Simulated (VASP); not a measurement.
Wanted: the native input for a VASP 6.6.1 run.

```
Task                   : single point
Functional             : PBE
Potentials or basis    : VASP PAW PBE potentials, release 64 (Sn_d, Pt)
Cutoff                 : 520 eV
k mesh                 : 10 × 10 × 10
Occupations            : gaussian, width 0.1 eV
Spin                   : no spin polarisation
Dipole correction      : no
Further INCAR settings : ALGO = Normal; EDIFF = 1e-07; NBANDS = 30
```

The structure of SnPt3 lies in POSCAR:

```
SnPt3
1.0
    4.0605959650      0.0000000000      0.0000000000
    0.0000000000      4.0605959650      0.0000000000
    0.0000000000      0.0000000000      4.0605959650
Sn Pt
1 3
Direct
    0.0000000000      0.0000000000      0.0000000000
    0.0000000000      0.5000000000      0.5000000000
    0.5000000000      0.0000000000      0.5000000000
    0.5000000000      0.5000000000      0.0000000000
```

These files were run (other wordings do the same):

INCAR

```
SYSTEM = SnPt3
PREC     = Accurate       ! precision mode
ENCUT    = 520            ! plane-wave cutoff, eV
EDIFF    = 1E-7           ! SCF threshold, eV
ISMEAR   = 0              ! smearing method
SIGMA    = 0.1            ! smearing width, eV
LREAL    = .False.        ! projectors in reciprocal space
LASPH    = .True.         ! aspherical terms in the spheres
NELM     = 100            ! most SCF steps
ALGO     = Normal         ! electronic algorithm
ISIF     = 2              ! what is computed and relaxed
LWAVE    = .False.        ! write WAVECAR
LCHARG   = .False.        ! write CHGCAR
GGA      = PE             ! functional
NBANDS   = 30             ! bands
```

KPOINTS

```
regular mesh
0
Gamma
  10 10 10
  0 0 0
```

Potentials or basis: VASP PAW PBE potentials, release 64 (Sn_d, Pt).

Command:

```sh
$ cat potpaw_PBE.64/Sn_d/POTCAR potpaw_PBE.64/Pt/POTCAR > POTCAR
$ mpirun -np 1 vasp_std > vasp.out
```

Results of the run:

* Pressure: -0.2 GPa
* Band gap on the k mesh: none (metal or under the smearing width)

It took 49 s on 1 thread of Intel(R) Xeon(R) Platinum 8488C (Sapphire Rapids), on a shared host, peak memory 0.23 GiB.
